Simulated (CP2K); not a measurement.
Runs of CP2K 2026.2 on ZrSeS. It takes space group P3m1 (No. 156, trigonal). The conventional cell has a = 3.750 Å, b = 3.750 Å, c = 6.235 Å, α = 90.00°, β = 90.00°, γ = 120.00°. Zr (site symmetry 3m) is surrounded by 3 S at 2.57 Å and 3 Se at 2.70 Å. Around Se (site symmetry 3m) lie 3 Zr at 2.70 Å. Around S (site symmetry 3m) lie 3 Zr at 2.57 Å. The cell comes from a database or a generator and needn't be the stable form of this composition.

```tsv
level	potentials or basis	smearing	EPS_DEFAULT	NGRIDS	points a segment of the path (NPOINTS)	bands added on the path	CUTOFF of the grids	gap on the mesh (eV)	pressure (GPa)	largest force (eV/Å)
PBE	POTENTIAL_UZH Zr GTH-PBE-q12, Se GTH-PBE-q6, S GTH-PBE-q6; TZVP-MOLOPT-PBE-GTH basis	fermi-dirac 0.05 eV	1.0E-9	5	8	2	450 Ry	0.71	(a)	0.24
PBEsol	POTENTIAL_UZH Zr GTH-PBE-q12, Se GTH-PBE-q6, S GTH-PBE-q6; TZVP-MOLOPT-PBE-GTH basis	fermi-dirac 0.05 eV	1.0E-10	4	8	2	450 Ry	0.63	-1.4	0.16
TB-mBJ	POTENTIAL_UZH Zr GTH-PBE-q12, Se GTH-PBE-q6, S GTH-PBE-q6; TZVP-MOLOPT-PBE-GTH basis	fermi-dirac 0.01 eV	1.0E-10	4	10	4	700 Ry	0.78	-	-
r2SCAN	POTENTIAL_UZH Zr GTH-SCAN-q12, Se GTH-SCAN-q6, S GTH-SCAN-q6; TZVP-MOLOPT-SCAN-GTH basis	fermi-dirac 0.1 eV	1.0E-10	4	10	4	700 Ry	1.04	(c)	0.05
LDA	GTH_POTENTIALS Zr GTH-PADE-q12, Se GTH-PADE-q6, S GTH-PADE-q6; TZVP-MOLOPT-PBE-GTH basis	fermi-dirac 0.0259 eV	1.0E-10	4	8	2	450 Ry	0.61	-4.5	(b)
```

Alike in all rows: task band structure; no spin polarisation; cell as given; k mesh 8 × 8 × 5.

Task: Fill in the values left out.

Result: (a) 1.0; (b) 0.30; (c) 0.0.

Caveats: the basis of atomic orbitals isn't converged, which shifts pressures, moduli and gaps; this functional lacks dispersion, which binds the layers, so the pressure and a relaxed spacing across them are unreliable (some runs); the potentials were made for another functional, which shifts forces and pressure (some runs); this is a model potential without an energy functional, so only levels have meaning (some runs).

A k mesh can miss the band edges, and the runs leave out spin-orbit coupling on Se, Zr.

Wall times with 3 atoms in the input: PBE band structure, 64 s; LDA band structure, 79 s; PBEsol band structure, 81 s; r2SCAN band structure, 4.3 min; TB-mBJ band structure, 6.4 min. They ran on one thread of Intel Xeon Platinum 8259CL (Skylake/Cascade Lake). Launch command: `OMP_NUM_THREADS=1 cp2k.psmp -i zrses_bands.inp -o zrses_bands.out`. Each time covers all that its run computed. The hosts were shared with other jobs.
